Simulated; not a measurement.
**Re, hcp: geometry optimisation**

Method: DFT, PBE, plane waves (420 eV) with PAW, scalar-relativistic.

k-point mesh 13×13×7, Fermi-Dirac smearing 0.1 eV, no spin polarisation. Cell and atoms relax.

Starting structure:

```yaml
crystal:
  lattice:
    - [2.7607987292, 0.0, 0.0]
    - [-1.3803993646, 2.3909218342, 0.0]
    - [0.0, 0.0, 4.4582]
  atoms:
    - { symbol: Re, position: [0.3333333333, 0.6666666667, 0.25] }
    - { symbol: Re, position: [0.6666666667, 0.3333333333, 0.75] }
hamiltonian:
  xc: pbe
  pseudopotentials:
    kind: paw
    paw:
      Re: "pseudopotentials/Re.paw"
basis:
  ecutwfc: 420
  fft_grid_basis: typed
kpoints:
  mp_grid: { grid: [13, 13, 7], shift: [0, 0, 0] }
magnetization:
  spin_polarized: false
scf:
  occupations: { method: fermi_dirac, width: 0.1 }
relax:
  max_steps: 60
  f_tol: 0.01
  cell: {}
```

What cell does the relaxation end in?

P6_3/mmc with a = 2.777 Å, c = 4.479 Å (c/a = 1.613); 14.95 Å³ per atom against 14.71 at the start (1.6 %).

How much energy does the relaxation gain?

4.5 meV per atom.

The PBE relaxation behind this (2 atoms in its input) took 16 s of wall time on one thread (processor not recorded). The program was a development build.
